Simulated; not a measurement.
# ZrHg: what symmetry allows forces and stress to be

```yaml
crystal:
  lattice:
    - [3.18920, 0.00000, 0.00000]
    - [0.00000, 3.18920, 0.00000]
    - [0.00000, 0.00000, 4.47612]
  atoms:
    - { symbol: Zr, position: [0.50000, 0.50000, 0.51439] }
    - { symbol: Hg, position: [0.00000, 0.00000, 0.98561] }
```

Theory: DFT PBE, scalar-relativistic, plane waves, PAW.

Settings: cutoff 420 eV, Γ-centred mesh 12×12×8 on the computed 2-atom cell, Gaussian smearing of 0.10 eV; no spin polarisation.

This distorted cell has space group P4mm, with 8 operations.

Without a calculation: in which directions can each atom feel a force?

A force must be left unchanged by every operation that keeps its atom in place, so it lies in the space that those operations leave fixed. Atoms that the group maps onto each other feel forces of one size.
```tsv
atom	site symmetry	operations at the site	equivalent to atom	allowed force (Cartesian)
Zr1	4mm	8	1	along (0.00, 0.00, 1.00)
Hg2	4mm	8	2	along (0.00, 0.00, 1.00)
```

That leaves 2 independent force components of 6, tied by 1 condition that the forces sum to zero, so 1 remains. A relaxation in this cell that keeps the symmetry moves the atoms in these directions alone.

And the stress tensor?

It must be invariant under the point group, which leaves 2 independent components: yz, xz, xy vanish; xx = yy.

Do the computed values obey this?

Yes. Forces (eV/Å):
```
Zr1  0.000  0.000 -0.459
Hg2  0.000  0.000  0.459
```

Stress (GPa, compression positive, xx yy zz yz xz xy): -3.90 -3.90 -6.60 0.00 0.00 0.00. The program imposes the same operations on density, forces and stress, so this confirms the analysis and is no independent test of the calculation.

Spin–orbit coupling is left out, which can shift energies with elements as heavy as these.

Cost: the PBE single point behind this (2 atoms in its input) took 17 s on one thread (processor not recorded). The command was `dft run input.yaml --threads 1 --pin off --max-ram 1331MiB --backend cpu --events-out ev --progress --plain --runs-dir out`. The program was a development build.
